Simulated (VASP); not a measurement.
Crystal: MgAl2C2.

```
Al Mg C
1.0
     3.37700    0.00000    0.00000
    -1.68850    2.92457    0.00000
     0.00000    0.00000    5.81700
Al Mg C
2 1 2
Cartesian
  1.6885 0.9749 3.6222
  0.0000 1.9497 2.1948
  0.0000 0.0000 0.0000
  1.6885 0.9749 1.5438
  0.0000 1.9497 4.2732
```

Base run:

```yaml
Program: VASP 6.6.1
Functional: TB-mBJ
Potentials_or_basis: VASP PAW PBE potentials, release 64 (Al, Mg, C)
Cutoff: 520 eV
k_mesh: 8 × 8 × 6
Occupations: gaussian, width 0.02 eV
Spin: no spin polarisation
```

Its results: band gap on the k mesh 2.35 eV, indirect (least direct gap 3.37 eV).

Task: After a change of settings the same cell gave: band gap on the k mesh 1.60 eV, indirect (least direct gap 2.62 eV). Which change was it?
A. functional from TB-mBJ to r2SCAN
B. functional from TB-mBJ to PBE; further incar settings from ALGO = Normal; EDIFF = 1e-06 to ALGO = Normal; EDIFF = 1e-08
C. functional from TB-mBJ to PBE; k mesh from 8 × 8 × 6 to 3 × 3 × 3

Result: B.

Cost: 7 timed runs behind this (inputs of 5 atoms) took 7 s to 4.5 min of wall time each (median 64 s), on one MPI rank of Intel Xeon Platinum 8488C (Sapphire Rapids). The hosts were shared, so the times are rough.
